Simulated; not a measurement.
# CdO2 (P-3m1): a series of runs, part 2 of 2

Earlier steps stand in the parts before.

## Step 4: Single point, PBE

input.yaml

```yaml
crystal:
  lattice:
    - [3.4762295762, 0.0, 0.0]
    - [-1.7381147881, 3.0105031223, 0.0]
    - [0.0, 0.0, 4.148076]
  atoms:
    - { symbol: Cd, position: [0.0, 0.0, 0.0] }
    - { symbol: O, position: [0.3333333333, 0.6666666667, 0.244219] }
    - { symbol: O, position: [0.6666666667, 0.3333333333, 0.755781] }
hamiltonian:
  xc: pbe
  pseudopotentials: { kind: paw }
kpoints:
  mp_grid: { grid: [9, 9, 7] }
scf:
  occupations: { method: gaussian, width: 0.029 }
output:
  forces: true
  stress: true
  eigenvalues: true
  write_density: true
  write_potential: true
  elf: true
  volumetric_format: npy
```

Potentials or basis: built-in PAW.

Run with:

```
$ dft run input.yaml --threads 2 --pin off --max-ram 5632MiB --backend cpu --events-out ev --progress --plain --runs-dir out
```

What it wrote:

```text
Warning: RAYON_NUM_THREADS=2 ignored (pool sized by the plan → 2); use --threads N
Engine: dft, aarch64-unknown-linux-gnu
Pseudopotentials: kind: paw
Pseudopotential: Cd, paw, valence charge 20, recommended cutoff 420 eV (normal), Cd.paw
Pseudopotential: O, paw, valence charge 6, recommended cutoff 420 eV (normal), O.paw
Functional definition: PBE
  parameter kappa = 0.804
  parameter beta = 0.06672455060314922
  exchange = pbe_x(kappa = kappa, mu = beta*pi^2/3)
  correlation = pbe_c(beta = beta)
Crystal: 3 atoms, lattice volume = 43.410 Å³
Basis set: ecut = 420 eV, 823 PW (Γ), exchange–correlation on 48×48×60 points (8 copies of the dense FFT grid, shifted against one another)
[... 38 lines left out ...]
  E_vpaw       = -607.322581  (= ΣTr[D̂ρ^β])
  E_aug_tail   = 0.004603  (compensation charges beyond the density's cutoff)
  E_ewald      = -3281.667676
  E_smearing   = -0.001865  (= −TS)
  E_closure    = -0.000000  (closes the sum)
  Σ components = -9384.068391   (vs F -9384.068391, Δ=0.00e0)
--- Forces (eV/Å), atoms counted from 1 ---
  atom   1  Cd    -0.00000000     0.00000000     0.00000000
  atom   2  O      0.00000000    -0.00000000    -0.06405338
  atom   3  O     -0.00000000     0.00000000     0.06405338
  max |Σ_I F_I| component: 3.29e-31 eV/Å
--- Stress (GPa, compression-positive) ---
       -5.526133       0.000000      -0.000000
        0.000000      -5.526133      -0.000000
       -0.000000      -0.000000      -5.543844
  P = ⅓ Tr σ = -5.5320 GPa (-55.320 kbar)
--- Band table (eV; the first three rows and the last of 69) ---
  k-point 0: bands = ["-94.1626", "-55.2275", "-55.2150", "-55.2150", "-10.7985", "-9.4051", "-0.8681", "-0.8681", "-0.5130", "0.0821", "0.0821", "4.1959", "5.4205", "5.4205", "6.2917", "6.2917", "6.3887", "9.7072", "14.9249", "20.0446"]
  k-point 1: bands = ["-94.1626", "-55.2275", "-55.2150", "-55.2150", "-10.7480", "-9.4673", "-0.8651", "-0.8651", "-0.4629", "0.0783", "0.0783", "4.2173", "5.3702", "5.3702", "6.0955", "6.3505", "6.3505", "10.0729", "14.7434", "20.0643"]
  k-point 2: bands = ["-94.1626", "-55.2277", "-55.2150", "-55.2150", "-10.6122", "-9.6289", "-0.8584", "-0.8584", "-0.3461", "0.0699", "0.0699", "4.3030", "5.2739", "5.2739", "5.5021", "6.4668", "6.4668", "10.8863", "14.1895", "20.1230"]
  k-point 68: bands = ["-94.1622", "-55.2268", "-55.2199", "-55.2199", "-9.9444", "-9.9444", "-0.2921", "-0.2921", "0.1400", "0.1453", "0.1453", "3.0061", "3.8599", "3.8599", "4.3490", "6.6632", "6.6632", "14.3819", "15.7742", "17.9890"]
```

v_z.tsv:

```text
# z_ang	v_es[eV]	v_tot[eV]
# format = dft-planar-average/11
# xc	pbe
# density_cutoff_ev	1680
# datasets	Cd=:simpson_from_first_knot:soft	O=:simpson_from_first_knot:soft
# lattice	3.476229576	0.000000000	0.000000000
# lattice	-1.738114788	3.010503122	0.000000000
# lattice	0.000000000	0.000000000	4.148076000
# sites	3
# site	48	0.000000000	0.000000000	0.000000000
# site	8	0.000000000	2.007002082	1.013038973
# site	8	1.738114788	1.003501041	3.135037027
0.000000	1.266783e0	-1.152626e1
0.138269	1.428932e0	-1.130271e1
0.276538	1.857318e0	-1.072285e1
0.414808	1.885373e0	-1.052685e1
0.553077	1.637792e0	-1.056428e1
0.691346	1.729350e0	-1.014485e1
[... 22 lines left out ...]
3.871538	1.857318e0	-1.072285e1
4.009807	1.428932e0	-1.130271e1
```

Wall time 2.4 s (2 threads of Arm Neoverse V1, shared host); peak memory 0.34 GiB.

Results:

```
Free energy            : -9384.0684 eV
Pressure               : -5.5 GPa
Largest force          : 0.064 eV/Å
Band gap on the k mesh : none (metal or under the smearing width)
```

Forces on the atoms (eV/Å):
```
Cd   0.000  0.000  0.000
O    0.000  0.000 -0.064
O    0.000  0.000  0.064
```

Caveat: the pressure holds a Pulay correction of +0.6 GPa for the finite cutoff.

## Step 5: Single point, PBE

Changes to input.yaml since step 4:

```diff
@@ -15,3 +15,3 @@
 scf:
-  occupations: { method: gaussian, width: 0.029 }
+  occupations: { method: gaussian, width: 0.03 }
 output:
```

Run with:

```
$ dft run input.yaml --threads 2 --pin off --max-ram 5632MiB --backend cpu --events-out ev --progress --plain --runs-dir out
```

Run time: 2.5 s. Hardware: 2 threads of Arm Neoverse V1, shared host; peak memory 0.34 GiB.

It converged, with:

* Free energy: -9384.0685 eV
* Pressure: -5.5 GPa
* Largest force: 0.064 eV/Å
* Band gap on the k mesh: none (metal or under the smearing width)

Forces in eV/Å, atoms in the order of the input:
```
Cd   0.000  0.000  0.000
O    0.000  0.000 -0.064
O    0.000  0.000  0.064
```

Levels at points of the mesh, in eV from the Fermi level:
| k point | band 14 | band 15 | band 16 | band 17 | band 18 | band 19 |
| --- | --- | --- | --- | --- | --- | --- |
| (0.00, 0.00, 0.00) | -0.93 | -0.06 | -0.06 | 0.04 | 3.36 | 8.57 |

Caveat: the pressure holds a Pulay correction of +0.6 GPa for the finite cutoff.

## Step 6: The runs side by side

```tsv
task	level	cell	smearing	gap on the mesh (eV)	pressure (GPa)	relaxed volume (Å³/atom)	largest force (eV/Å)
relaxation of cell and atoms	PBEsol	relaxed	fermi-dirac 0.05 eV	none	0.0	11.68	-
relaxation of cell and atoms	BLYP+D4	relaxed	fermi-dirac 0.05 eV	none	0.0	12.28	-
single point	PBE	as given	gaussian 0.029 eV	none	-5.5	-	0.06
single point	PBE	as given	gaussian 0.03 eV	none	-5.5	-	0.06
```

Alike in all rows: potentials or basis built-in PAW; no spin polarisation; k mesh 9 × 9 × 7; cutoff (eV) 420.

Caveats: the volume moved by over 15 % (some runs); the plane-wave basis is chosen anew once the cell has moved, so the energies of steps on either side of that aren't comparable (some runs); the PAW data sets come from PBE, with cores solved anew for the run's functional, which leaves a small shift of forces and pressure (some runs); pairwise dispersion overbinds metals, which lowers pressure and volume (some runs).

Total energies depend on the potentials used, so only differences within one code and one set of settings carry meaning.
